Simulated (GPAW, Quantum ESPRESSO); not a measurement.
This is a calculation of NiPt for GPAW 26.7.0 (ASE script). Atoms were shifted at random by some hundredths of an Å from the given cell, which wasn't relaxed again for these runs. The cell comes from a database or a generator and needn't be the stable form of this composition.

The input run.py:

```python
from ase import Atoms
from ase.dft.bandgap import bandgap
from ase.io import write
from ase.units import GPa
from ase.parallel import parprint
from gpaw import GPAW, PW, setup_paths

setup_paths.insert(0, '.')

atoms = Atoms(['Pt', 'Ni'],
              cell=[[1.3535998424, 0.7815012334, 4.2296453483],
                    [-1.3535998424, 0.7815012334, 4.2296453483],
                    [0.0, -1.5630024668, 4.2296453483]],
              scaled_positions=[[0.481807, 0.512407, 0.503153],
                                [0.013954, -0.00815, -0.010882]],
              pbc=True)
atoms.set_initial_magnetic_moments([0.0, 1.0])

calc = GPAW(mode=PW(600),
            xc='PBEsol',
            kpts={'size': (11, 11, 11), 'gamma': True},
            occupations={'name': 'fermi-dirac', 'width': 0.05},
            nbands=29,
            convergence={'density': 1e-05, 'energy': 1e-05},
            maxiter=150,
            txt='gpaw.txt')
atoms.calc = calc
energy = atoms.get_potential_energy()
forces = atoms.get_forces()
stress = atoms.get_stress()
calc.write('gs.gpw')
write('result.traj', atoms)
parprint(f'Energy: {energy:.6f} eV')
parprint('Forces (eV/A):')
parprint(forces.round(4))
parprint('Stress (GPa):', (stress / GPa).round(3))
parprint('Moments:', calc.get_magnetic_moments().round(3))
parprint('Fermi level:', round(calc.get_fermi_level(), 4), 'eV')
parprint(f'Gap: {bandgap(calc)[0]:.4f} eV, direct: {bandgap(calc, direct=True)[0]:.4f} eV')
```

Potentials or basis: PAW data sets generated in the run's folder for this functional, pw.

Run with:

```bash
$ gpaw-setup -f PBEsol Ni Pt
$ OMP_NUM_THREADS=1 mpirun -n 4 gpaw python run.py
```

Q: Translate it to Quantum ESPRESSO 7.5. Potentials or basis there: GBRV 1.5 PBEsol, cutoff 612 eV.

A: As run (cutoffs and basis follow the program's own potentials, and thresholds, step limits or extra output files can differ):

Contents of pw.in:

```
&CONTROL
  calculation = 'scf'
  prefix = 'pwscf'
  outdir = './tmp'
  pseudo_dir = './pseudo'
  tprnfor = .true.
  tstress = .true.
  disk_io = 'nowf'
/
&SYSTEM
  ibrav = 0
  nat = 2
  ntyp = 2
  ecutwfc = 45
  ecutrho = 360
  nbnd = 28
  occupations = 'smearing'
  smearing = 'fd'
  degauss = 0.00367493
  nspin = 2
  starting_magnetization(1) = 0
  starting_magnetization(2) = 0.0556
/
&ELECTRONS
  conv_thr = 4d-10
  electron_maxstep = 120
  mixing_beta = 0.3
/
ATOMIC_SPECIES
Pt   195.0840 pt_pbesol_v1.4.uspp.F.UPF
Ni    58.6934 ni_pbesol_v1.4.uspp.F.UPF
CELL_PARAMETERS angstrom
   1.3535998424    0.7815012334    4.2296453483
  -1.3535998424    0.7815012334    4.2296453483
   0.0000000000   -1.5630024668    4.2296453483
ATOMIC_POSITIONS crystal
Pt     0.4818070000    0.5124070000    0.5031530000
Ni     0.0139540000   -0.0081500000   -0.0108820000
K_POINTS automatic
11 11 11 0 0 0
```

Potentials or basis: GBRV 1.5 PBEsol.

Launch:

```sh
$ OMP_NUM_THREADS=1 mpirun -n 2 pw.x -nk 2 -in pw.in > pw.out
```

Both were run:

|  | GPAW | Quantum ESPRESSO |
| --- | --- | --- |
| Pressure | -6.3 GPa | -7.7 GPa |
| Largest force | 0.240 eV/Å | 0.232 eV/Å |
| Net moment | 1.03 μB per cell | 1.05 μB per cell |

The potentials hold 32 and 34 valence electrons a cell.

The magnetic state is the one that the start led to; the real crystal's order can differ.

Pressure is positive in compression.

Wall times with 2 atoms in the input: PBEsol single point in Quantum ESPRESSO, 16 min on 2 MPI ranks of Arm Neoverse V1. The hosts were shared with other jobs, which can slow a run.
